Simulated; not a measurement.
**Zone-centre phonons of AlP at 15 GPa: input and output**

These are results of DFT PBE, scalar-relativistic, plane waves, PAW, not measurements.

Launched with:
```bash
dft run input.yaml --threads 1 --pin off --max-ram 3072MiB --backend cpu --events-out ev --progress --plain --runs-dir out
```

Input (bare energies are in eV):
```yaml
crystal:
  lattice:
    - [3.7115006151, 0.0, 0.0]
    - [-1.8557503075, 3.2142538188, 0.0]
    - [0.0, 0.0, 6.1061916381]
  atoms:
    - { symbol: Al, position: [0.3333333333, 0.6666666667, 0.0004580799] }
    - { symbol: Al, position: [0.6666666667, 0.3333333333, 0.5004580799] }
    - { symbol: P, position: [0.3333333333, 0.6666666667, 0.3745419201] }
    - { symbol: P, position: [0.6666666667, 0.3333333333, 0.8745419201] }
basis:
  ecutwfc: 420
kpoints:
  mp_grid: { grid: [12, 12, 6] }
hamiltonian:
  xc: pbe
scf:
  occupations: { method: fixed }
output:
  eigenvalues: true
phonons:
  method: dfpt
  dielectric: true
  rigid_motions: translations
  eigenvectors: true
```

The end of the output:
```
--- Phonons (Γ-DFPT): 4 representative perturbations + reference, on 242 of 864 k-points (Σ response iterations 12) ---
  k mesh reduced under 2 symmetry operations, with k and −k counted as one. Each operation leaves every solved perturbation unchanged. A smaller set is not considered because the run solves the response ...
  ASR residual: 1.412e-4 → 0.000e0 eV/Å²; symmetrization residual: 1.845e-4 eV/Å²
  ASR residual per site (eV/Å²): 1.18e-4 1.18e-4 1.41e-4 1.41e-4
  Γ frequencies (cm⁻¹): 0.00 0.00 0.00 70.35 70.35 351.23 472.27 494.94 494.94 496.10 499.91 499.91
  ε∞ (high-frequency dielectric tensor):
        8.056081    -0.000000     0.000000
       -0.000000     8.056081     0.000000
        0.000000     0.000000     8.460418
  ε⁰ (static dielectric tensor: ions relaxed, cell fixed):
        9.728713    -0.000000     0.000000
       -0.000000     9.728713    -0.000000
        0.000000    -0.000000    10.457654
  ε⁰ − ε∞ (ionic part):
        1.672632    -0.000000     0.000000
       -0.000000     1.672632    -0.000000
        0.000000    -0.000000     1.997236
  softest optical mode at Γ: 70.35 cm⁻¹; the repairs (sum rule, projections) moved no ω² at Γ by more than (4.85 cm⁻¹)²
  Born effective charges Z* (e; rows j = field, columns β = displacement):
    site 0:
         2.11227   -0.00000    0.00000
        -0.00000    2.11227    0.00000
         0.00000   -0.00000    2.29056
    site 1:
         2.11227   -0.00000   -0.00000
        -0.00000    2.11227   -0.00000
        -0.00000   -0.00000    2.29056
    site 2:
        -2.11227    0.00000   -0.00000
         0.00000   -2.11227    0.00000
        -0.00000    0.00000   -2.29056
    site 3:
        -2.11227    0.00000    0.00000
         0.00000   -2.11227   -0.00000
         0.00000   -0.00000   -2.29056
  Z* charge neutrality: 2.445e-3 e pre-enforcement
  solved inside a basis spanned on kpoints, on 12×12×6 k-points, its susceptibility summed on 16×16×8: ε∞ is read to err by 2.6e-2, Z* by 1.1e-2 e (field_mesh: kpoints solves on kpoints); Z* is corrected for ...
  optical modes at Γ without the LO–TO term, one row a degenerate level:
      ω (cm⁻¹) modes IR ((D/Å)²/amu)
         70.35      2             0.0000
        351.23      1             0.0000
        472.27      1             0.0000
        494.94      2             0.0000
        496.10      1            16.7884
        499.91      2            28.5531
  optical modes at Γ + LO–TO along q̂ = [1.0000, 0.0000, 0.0000]:
      ω (cm⁻¹) modes IR ((D/Å)²/amu)
         70.35      2             0.0000
        351.23      1             0.0000
        472.27      1             0.0000
        494.94      2             0.0000
        496.10      1            16.7884
        499.91      1            14.2766
        549.36      1            14.2766
  optical modes at Γ + LO–TO along q̂ = [0.0000, 1.0000, 0.0000]:
      ω (cm⁻¹) modes IR ((D/Å)²/amu)
         70.35      2             0.0000
        351.23      1             0.0000
        472.27      1             0.0000
        494.94      2             0.0000
        496.10      1            16.7884
        499.91      1            14.2766
        549.36      1            14.2766
  optical modes at Γ + LO–TO along q̂ = [0.0000, 0.0000, 1.0000]:
      ω (cm⁻¹) modes IR ((D/Å)²/amu)
         70.35      2             0.0000
        351.23      1             0.0000
        472.27      1             0.0000
        494.94      2             0.0000
        499.91      2            28.5531
        551.56      1            16.7884
```

Time: 3.8 min on 1 thread of Arm Neoverse V1, with other jobs on the host, peak memory 1.1 GiB.

Other phases may be more stable at this pressure.

This wurtzite form isn't the usual stable structure of the compound at low pressure.